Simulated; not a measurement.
## SCF settings and convergence: Ni

We look at Ni: a measured crystal structure (space group Fm-3m), with 1 atom per cell. Source: COD entry 9012973; it may be a high-temperature, high-pressure or metastable form.

```yaml
crystal:
  lattice:
    - [0.00000, 1.76595, 1.76595]
    - [1.76595, 0.00000, 1.76595]
    - [1.76595, 1.76595, 0.00000]
  atoms:
    - { symbol: Ni, position: [0.00000, 0.00000, 0.00000] }
```

Numbers behind element symbols give the atom's place in this list.

Theory: DFT, PBE, PAW, plane waves, scalar-relativistic.

```
Plane-wave cutoff : 420 eV
k-point mesh      : 14×14×14 (Γ-centred)
Occupations       : Fermi–Dirac smearing, 0.1 eV
Valence electrons : 18
Spin              : collinear, starting moments Ni1 2.00 μB
```

Moments by site are taken inside atomic spheres; the rest lies between them.

The starting density is a sum of atomic densities. β is the mixing step of the charge; the magnetisation has a step of its own, which the program sets unless it is named.

A small moment in a metal is sensitive to the mesh and the smearing. With one magnetic atom in the cell its copies can only be parallel; orders in a larger cell may lie lower. Only one magnetic start was run, with no search, so the state need not be the lowest.

Launched as:
```sh
dft run input.yaml --threads 2 --pin off --max-ram 5120MiB --backend cpu --events-out ev --progress --plain --runs-dir out
```

Machine: 2 threads of Intel(R) Xeon(R) Platinum 8259CL CPU @ 2.50GHz (Skylake/Cascade Lake), on a shared host.

One run per row. The search for lower states is off throughout, and rows that name a mixer don't switch to direct minimisation unless they say so. “A, then B” is a new run with the settings A changed by B. Counts include iterations that the program adds to test a close or to solve more bands, and some failed runs stop two short of their limit.

```csv
settings,iteration limit,outcome,wall time (s),result against the default run
default SCF settings,default,converged in 10 iterations,4.1,reference
tetrahedron occupations,80,converged in 10 iterations,3.3,"free energy shifted by +26.8 meV/atom, zero-width estimate shifted by -1.5 meV/atom, pressure -2.3 GPa against -1.8"
"Anderson, β 0.8, backtracking line search",80,converged in 15 iterations,3,the same free energy
cutoff 60 eV,80,input refused,0.1,"inconsistent input (basis.ecutwfc, kpoints): the smallest per-k basis holds n_pw = 6 plane waves (k-point 56, counted from 0 among those solved) but the deck needs at least 10 band(s) per channel, [...]"
fixed occupations,80,input refused,0.1,"inconsistent input (scf.occupations.method, magnetization): a σ = 0 step fill (method: fixed, or a smearing width below the step floor) with no hard lock on the total moment puts the same N_el/2 bands in each spin channel, [...]"
"fixed occupations, then Fermi–Dirac smearing of 0.1 eV",80,converged in 10 iterations,2.3,the same free energy
"Broyden, β 0.7, history 8, no preconditioner",80,converged in 14 iterations,3.3,the same free energy
"Broyden, β 0.4, magnetisation mixing 0.1",80,converged in 22 iterations,4.5,the same free energy
"linear mixing, β 0.5, no preconditioner",80,not converged after 80 iterations,24,cycles
"linear mixing, β 0.5, no preconditioner, then a switch to direct minimisation allowed after 20 iterations, with a limit of 80",80,converged in 26 iterations,12,the same free energy
"linear mixing, β 0.5, no preconditioner, then β lowered to 0.125",80,not converged after 80 iterations,8.3,slow
"linear mixing, β 0.5, no preconditioner, then Kerker preconditioner added",80,not converged after 80 iterations,12,slow
"linear mixing, β 0.5, no preconditioner, then mixing history raised to 8",80,converged in 14 iterations,2.2,the same free energy
"linear mixing, β 0.2, no preconditioner",80,converged in 71 iterations,11,the same free energy
1 band beyond the filled ones,80,converged in 10 iterations,3.2,the same free energy
```

With the default settings (MSR1 mixing, preconditioner none) the run converges, spin-polarised, site moments Ni1 0.66 μB, total 0.62 μB per cell, no gap on the k-mesh. At the default threshold and band count the same state takes 10 iterations at best (“default SCF settings”) and 71 at worst (“linear mixing, β 0.2, no preconditioner”). 5 of 15 runs gave no result.
